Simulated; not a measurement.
# Sn (Immm): a series of runs

The runs below take Sn through single point, equation of state, with PBEsol.

Everything below comes from runs of the program. Logs are shortened: lines on timing, memory, paths and dates and some standing lists are left out, and cuts for length are marked.

### 1 Starting point

It takes space group Immm (No. 71, orthorhombic). Conventional cell: a = 3.453 Å, b = 3.551 Å, c = 4.677 Å, α = 90.00°, β = 90.00°, γ = 90.00°. Sn (site symmetry mmm) is surrounded by 12 Sn at 3.41 to 3.55 Å.

This isn't the form of Sn at room conditions, which is tetragonal (white tin).

### 2 Single point, PBEsol, 26.95 Å³/atom (volume scaled by 0.94)

input.yaml reads:

```yaml
crystal:
  lattice:
    - [-1.6912936206, 1.7393011766, 2.2906073406]
    - [1.6912936206, -1.7393011766, 2.2906073406]
    - [1.6912936206, 1.7393011766, -2.2906073406]
  atoms:
    - { symbol: Sn, position: [0.0, 0.0, 0.0] }
hamiltonian:
  xc: pbesol
  pseudopotentials: { kind: paw }
kpoints:
  mp_grid: { grid: [11, 11, 11] }
scf:
  occupations: { method: fermi_dirac, width: 0.05 }
output:
  forces: true
  stress: true
  eigenvalues: true
  write_density: true
  write_potential: true
  elf: true
  volumetric_format: npy
```

Potentials or basis: built-in PAW.

Run with:

```console
$ dft run input.yaml --threads 2 --pin off --max-ram 5632MiB --backend cpu --events-out ev --progress --plain --runs-dir out
```

Output:

```text
Warning: RAYON_NUM_THREADS=2 ignored (pool sized by the plan → 2); use --threads N
Engine: dft, x86_64-unknown-linux-gnu
Pseudopotentials: kind: paw
Pseudopotential: Sn, paw, valence charge 14, recommended cutoff 420 eV (normal), Sn.paw
Functional definition: PBEsol
  exchange = pbesol_x
  correlation = pbesol_c
Crystal: 1 atoms, lattice volume = 26.953 Å³
Basis set: ecut = 420 eV, 535 PW (Γ), exchange–correlation on 48×48×48 points (8 copies of the dense FFT grid, shifted against one another)
Bands: 11, of which v1, the nominal top of the filled ones, is band 7 counted from 1 (6 counted from 0)
Symmetry: 8 space group operations
Space group: Immm (ITA 71), of the structure as read, at distance tolerance 3.0e-5 Å
k-points: 216 of 1331
Non-local potential: Sn, projectors of the file, l = 0: 2, l = 1: 2, l = 2: 2, l = 3: 2
PAW form: soft (Blöchl's): semilocal exchange-correlation on the pseudo side does not see the compensation charge
PAW frozen core: Sn, regenerated for the run's functional, and the local potential with it (the file was generated under x = pbe(κ = 0.804, μ = 0.2195149727645171), c = pbe(β = 0.06672455060314922))
PAW one-centre angular grid: Sn, 590 points (default); XC on 64 Gauss nodes
Initial density: superposition of atomic densities (neutral atoms: chi_scale 0, normalization atom), corrected by the library's trained network
Initial wavefunctions: pseudopotential atomic-orbital guess
Functional: x = pbesol(κ = 0.804, μ = 0.12345679012345678), c = pbesol(β = 0.046)
SCF iter   1: F=—  HF=-5949.759940 eV  |F-HF|=—  |Δ(HF+E_count)|=         —  Δρ=2.78e-3  dr2=1.08e-3  ethr=1.77e-3  ⟨swp⟩=5.7  Hψ=14450  notcnv=0
preconditioner: auto → none  [metal: Δε(μ)=0.086 eV  Ē_g=23.025 eV  σ=0.050 eV  W_gap=0.39  n_scr=8 (ndim 8)  ℏωp=26.8 eV  f_vac=0.000  D(μ)=0.46/eV (n_scr^D=0)  sad-step TF]
SCF iter   2: F=—  HF=-5949.758949 eV  |F-HF|=—  |Δ(HF+E_count)|=   9.91e-4  Δρ=1.59e-3  dr2=3.83e-4  ethr=7.71e-6  ⟨swp⟩=1.8  Hψ=4315  notcnv=0
SCF iter   3: F=—  HF=-5949.758840 eV  |F-HF|=—  |Δ(HF+E_count)|=   1.09e-4  Δρ=5.39e-4  dr2=5.94e-5  ethr=2.74e-6  ⟨swp⟩=2.0  Hψ=3842  notcnv=0
SCF iter   4: F=—  HF=-5949.758791 eV  |F-HF|=—  |Δ(HF+E_count)|=   4.90e-5  Δρ=1.03e-4  dr2=2.17e-6  ethr=4.24e-7  ⟨swp⟩=2.0  Hψ=3810  notcnv=0
iter 5 did not close the SCF: its close was put off for the readings that it lacked (scf_convergence_deferred on its scf_iter line)
SCF iter   5: F=-5949.758788 eV  HF=-5949.758788 eV  |F-HF|=2.29e-8  |Δ(HF+E_count)|=   2.18e-6  Δρ=9.14e-6  dr2=1.36e-8  ethr=1.55e-8  ⟨swp⟩=2.0  Hψ=3842  notcnv=0
SCF iter   6: F=-5949.758788 eV  HF=-5949.758788 eV  |F-HF|=2.48e-9  |Δ(HF+E_count)|=   1.09e-8  Δρ=2.70e-6  dr2=1.76e-9  ethr=9.69e-11  ⟨swp⟩=6.1  Hψ=12733  notcnv=0
SCF 1 converged in 6 iterations: F = -5949.758788 eV  dr2 = 1.76e-9
SCF converged after 6 iterations
Free energy (F): -5949.758788 eV
Harris-Foulkes:  -5949.758788 eV  (|F-HF|=2.48e-9)
Internal energy: -5949.754900 eV  (E = F + TS)
E sigma→0 (E₀):  -5949.756844 eV
Entropy (-TS):   -0.003888 eV (-3.888 meV/atom)
Fermi energy:    10.856666 eV
--- Per-component energies (eV) ---
  E_band       = -80.355304
  E_kinetic    = 186.474562
  E_local      = -819.754185  (includes V_loc(G=0)·N_el)
  E_nonlocal   = -30.943650
  E_hartree    = 516.483997
  E_xc         = -379.829764
  E_vxc        = -97.473921  (∫ρ·V_xc dr)
  E_paw        = -4063.204044  (= ΣΔE_a)
  E_vpaw       = -351.628032  (= ΣTr[D̂ρ^β])
  E_aug_tail   = -0.000000  (compensation charges beyond the density's cutoff)
  E_ewald      = -1359.266655
  E_core_change = 0.284840  (= ΣΔE_core)
  E_smearing   = -0.003888  (= −TS)
  E_closure    = 0.000000  (closes the sum)
  Σ components = -5949.758788   (vs F -5949.758788, Δ=0.00e0)
--- Forces (eV/Å), atoms counted from 1 ---
  atom   1  Sn     0.00000000     0.00000000     0.00000000
  max |Σ_I F_I| component: 2.47e-32 eV/Å
--- Stress (GPa, compression-positive) ---
       -0.019996      -0.000000       0.000000
       -0.000000      -1.848641       0.000000
        0.000000       0.000000      -0.487339
  P = ⅓ Tr σ = -0.7853 GPa (-7.853 kbar)
--- Band table (eV; the first three rows and the last of 216) ---
  k-point 0: bands = ["-10.6197", "-10.6022", "-10.5778", "-10.5406", "-10.4984", "-0.3362", "18.3811", "18.5269", "18.9819", "21.5746", "22.3589"]
  k-point 1: bands = ["-10.6202", "-10.5927", "-10.5670", "-10.5437", "-10.4972", "-0.1159", "17.5406", "17.5416", "18.0344", "20.3085", "23.0079"]
  k-point 2: bands = ["-10.6359", "-10.5587", "-10.5522", "-10.5373", "-10.4889", "0.5460", "15.8215", "15.9486", "16.2557", "18.9574", "20.0521"]
  k-point 215: bands = ["-10.6721", "-10.6256", "-10.4538", "-10.4211", "-10.4181", "6.5693", "7.7000", "11.7195", "12.2439", "15.7468", "17.7041"]
```

Wall time 5.9 s (2 threads of AMD EPYC (Zen 3), shared host); peak memory 0.37 GiB.

Results:

```yaml
Free_energy: -5949.7588 eV
Pressure: -0.8 GPa
Band_gap_on_the_k_mesh: none (metal or under the smearing width)
```

Caveat: the PAW data sets come from PBE, with cores solved anew for the run's functional, which leaves a small shift of forces and pressure.

### 3 Single point, PBEsol, 27.53 Å³/atom (volume scaled by 0.96)

Changes to input.yaml since step 2:

```diff
@@ -2,5 +2,5 @@
   lattice:
-    - [-1.6912936206, 1.7393011766, 2.2906073406]
-    - [1.6912936206, -1.7393011766, 2.2906073406]
-    - [1.6912936206, 1.7393011766, -2.2906073406]
+    - [-1.7032045314, 1.75155018, 2.3067389097]
+    - [1.7032045314, -1.75155018, 2.3067389097]
+    - [1.7032045314, 1.75155018, -2.3067389097]
   atoms:
```

Potentials or basis: built-in PAW.

Run with:

```console
$ dft run input.yaml --threads 2 --pin off --max-ram 5632MiB --backend cpu --events-out ev --progress --plain --runs-dir out
```

Wall time 4.9 s (2 threads of AMD EPYC (Zen 3), shared host); peak memory 0.37 GiB.

Results (log left out):

```
Free energy            : -5949.7541 eV
Pressure               : -1.8 GPa
Band gap on the k mesh : none (metal or under the smearing width)
```

Caveat: the PAW data sets come from PBE, with cores solved anew for the run's functional, which leaves a small shift of forces and pressure.

### 4 Single point, PBEsol, 28.10 Å³/atom (volume scaled by 0.98)

input.yaml reads:

```yaml
crystal:
  lattice:
    - [-1.7149511408, 1.7636302181, 2.3226479567]
    - [1.7149511408, -1.7636302181, 2.3226479567]
    - [1.7149511408, 1.7636302181, -2.3226479567]
  atoms:
    - { symbol: Sn, position: [0.0, 0.0, 0.0] }
hamiltonian:
  xc: pbesol
  pseudopotentials: { kind: paw }
kpoints:
  mp_grid: { grid: [11, 11, 11] }
scf:
  occupations: { method: fermi_dirac, width: 0.05 }
output:
  forces: true
  stress: true
  eigenvalues: true
```

Run with:

```console
$ dft run input.yaml --threads 2 --pin off --max-ram 5632MiB --backend cpu --events-out ev --progress --plain --runs-dir out
```

Run time: 5.9 s. Hardware: 2 threads of AMD EPYC (Zen 3), shared host; peak memory 0.37 GiB.

Results (log left out):

* Free energy: -5949.7458 eV
* Pressure: -2.8 GPa
* Band gap on the k mesh: none (metal or under the smearing width)

Caveat: the PAW data sets come from PBE, with cores solved anew for the run's functional, which leaves a small shift of forces and pressure.

### 5 Single point, PBEsol, 28.67 Å³/atom

Changes to input.yaml since step 4:

```diff
@@ -2,5 +2,5 @@
   lattice:
-    - [-1.7149511408, 1.7636302181, 2.3226479567]
-    - [1.7149511408, -1.7636302181, 2.3226479567]
-    - [1.7149511408, 1.7636302181, -2.3226479567]
+    - [-1.726539, 1.775547, 2.338342]
+    - [1.726539, -1.775547, 2.338342]
+    - [1.726539, 1.775547, -2.338342]
   atoms:
```

Run with:

```console
$ dft run input.yaml --threads 2 --pin off --max-ram 5632MiB --backend cpu --events-out ev --progress --plain --runs-dir out
```

Run time: 5.2 s. Hardware: 2 threads of AMD EPYC (Zen 3), shared host; peak memory 0.36 GiB.

It converged, with:

* Free energy: -5949.7343 eV
* Pressure: -3.6 GPa
* Band gap on the k mesh: none (metal or under the smearing width)

Caveat: the PAW data sets come from PBE, with cores solved anew for the run's functional, which leaves a small shift of forces and pressure.

### 6 Single point, PBEsol, 29.25 Å³/atom (volume scaled by 1.02)

Changes to input.yaml since step 5:

```diff
@@ -2,5 +2,5 @@
   lattice:
-    - [-1.726539, 1.775547, 2.338342]
-    - [1.726539, -1.775547, 2.338342]
-    - [1.726539, 1.775547, -2.338342]
+    - [-1.7379733663, 1.7873059321, 2.3538281599]
+    - [1.7379733663, -1.7873059321, 2.3538281599]
+    - [1.7379733663, 1.7873059321, -2.3538281599]
   atoms:
```

Potentials or basis: built-in PAW.

Run with:

```console
$ dft run input.yaml --threads 2 --pin off --max-ram 5632MiB --backend cpu --events-out ev --progress --plain --runs-dir out
```

Wall time 3.8 s (2 threads of AMD EPYC (Zen 3), shared host); peak memory 0.37 GiB.

Results (log left out):

- Free energy: -5949.7201 eV
- Pressure: -4.3 GPa
- Band gap on the k mesh: none (metal or under the smearing width)

Caveat: the PAW data sets come from PBE, with cores solved anew for the run's functional, which leaves a small shift of forces and pressure.

### 7 Single point, PBEsol, 29.82 Å³/atom (volume scaled by 1.04)

Changes to input.yaml since step 6:

```diff
@@ -2,5 +2,5 @@
   lattice:
-    - [-1.7379733663, 1.7873059321, 2.3538281599]
-    - [1.7379733663, -1.7873059321, 2.3538281599]
-    - [1.7379733663, 1.7873059321, -2.3538281599]
+    - [-1.7492592239, 1.79891214, 2.3691131866]
+    - [1.7492592239, -1.79891214, 2.3691131866]
+    - [1.7492592239, 1.79891214, -2.3691131866]
   atoms:
```

Run with:

```console
$ dft run input.yaml --threads 2 --pin off --max-ram 5632MiB --backend cpu --events-out ev --progress --plain --runs-dir out
```

Run time: 5.2 s. Hardware: 2 threads of AMD EPYC (Zen 3), shared host; peak memory 0.37 GiB.

It converged, with:

- Free energy: -5949.7034 eV
- Pressure: -5.0 GPa
- Band gap on the k mesh: none (metal or under the smearing width)

Caveat: the PAW data sets come from PBE, with cores solved anew for the run's functional, which leaves a small shift of forces and pressure.

### 8 Single point, PBEsol, 30.39 Å³/atom (volume scaled by 1.06)

Changes to input.yaml since step 7:

```diff
@@ -2,5 +2,5 @@
   lattice:
-    - [-1.7492592239, 1.79891214, 2.3691131866]
-    - [1.7492592239, -1.79891214, 2.3691131866]
-    - [1.7492592239, 1.79891214, -2.3691131866]
+    - [-1.7604013028, 1.810370488, 2.3842034864]
+    - [1.7604013028, -1.810370488, 2.3842034864]
+    - [1.7604013028, 1.810370488, -2.3842034864]
   atoms:
```

Run with:

```console
$ dft run input.yaml --threads 2 --pin off --max-ram 5632MiB --backend cpu --events-out ev --progress --plain --runs-dir out
```

Wall time 5.9 s (2 threads of AMD EPYC (Zen 3), shared host); peak memory 0.37 GiB.

The run converged. Its results:

```yaml
Free_energy: -5949.6846 eV
Pressure: -5.5 GPa
Band_gap_on_the_k_mesh: none (metal or under the smearing width)
```

Caveat: the PAW data sets come from PBE, with cores solved anew for the run's functional, which leaves a small shift of forces and pressure.

### 9 Equation of state, PBEsol

Potentials or basis: built-in PAW.

This step only gathers the single runs of the series.

What came out:

```
Equilibrium volume                        : 26.57 Å³/atom (rough: see the caveat)
Bulk modulus at fixed shape and positions : 57 GPa (rough)
```

Energy against volume, from the lowest point:
```
volume (Å³/atom)  energy (meV/atom)
          26.953               0.00
          27.526               4.73
          28.100              13.03
          28.673              24.47
          29.247              38.70
          29.820              55.38
          30.394              74.22
```

Caveat: the minimum lies near or beyond the end of the volumes run; the cell was scaled at fixed shape and fractional positions, which overstates the stiffness of a crystal with free parameters, most of all of layers and chains.
